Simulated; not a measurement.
# Co3W: the cost of one run

Method: DFT PBE, PAW, plane waves, scalar-relativistic.

## 1. The structure to begin with

It takes space group P6_3/mmc (No. 194, hexagonal). The conventional cell has a = 5.120 Å, b = 5.120 Å, c = 4.120 Å, α = 90.00°, β = 90.00°, γ = 120.00°. Co (site symmetry mm2) is surrounded by 4 W at 2.53 to 2.56 Å and 8 Co at 2.54 to 2.57 Å. W (site symmetry -6m2) is surrounded by 12 Co at 2.53 to 2.56 Å.

Coordinates:

```
CELL_PARAMETERS angstrom
5.12000 0.00000 0.00000
-2.56000 4.43405 0.00000
0.00000 0.00000 4.12000
ATOMIC_POSITIONS crystal
Co 0.83300 0.66600 0.25000
Co 0.16700 0.83300 0.75000
Co 0.33400 0.16700 0.25000
Co 0.16700 0.33400 0.75000
Co 0.83300 0.16700 0.25000
Co 0.66600 0.83300 0.75000
W 0.33333 0.66667 0.25000
W 0.66667 0.33333 0.75000
```

Atoms are counted from 1 in the order of input.yaml (W8 and so on).

Planned first: parallel moments, plain SCF; opposed moments ++++++--, plain SCF; no spin polarisation; spin on, no moments given (the program may seed its own), plain SCF; opposed moments ++-++---, plain SCF. What is tried next depends on their ends.

“Plain SCF” means no search for lower states. 

Site moments are integrals over atomic spheres and don't add up to the total.

## 2. Parallel moments, plain SCF

Input file input.yaml:

```yaml
crystal:
  lattice:
    - [5.11999997, 0.0, 0.0]
    - [-2.55999999, 4.43405004, 0.0]
    - [0.0, 0.0, 4.12]
  atoms:
    - { symbol: Co, position: [0.833, 0.666, 0.25], spin: 3.0 }
    - { symbol: Co, position: [0.167, 0.833, 0.75], spin: 3.0 }
    - { symbol: Co, position: [0.334, 0.167, 0.25], spin: 3.0 }
    - { symbol: Co, position: [0.167, 0.334, 0.75], spin: 3.0 }
    - { symbol: Co, position: [0.833, 0.167, 0.25], spin: 3.0 }
    - { symbol: Co, position: [0.666, 0.833, 0.75], spin: 3.0 }
    - { symbol: W, position: [0.33333333, 0.66666667, 0.25], spin: 1.0 }
    - { symbol: W, position: [0.66666667, 0.33333333, 0.75], spin: 1.0 }
magnetization:
  spin_polarized: true
hamiltonian:
  xc: pbe
  pseudopotentials: { kind: paw }
basis:
  ecutwfc: 420
kpoints:
  mp_grid: { grid: [5, 5, 5] }
scf:
  occupations: { method: fermi_dirac, width: 0.1 }
  lower_state_search: "off"
output:
  forces: true
  stress: true
```

What time and memory should one allow on 2 threads of an Arm CPU, shared host?

About 19 s, with a peak of 0.52 GiB.
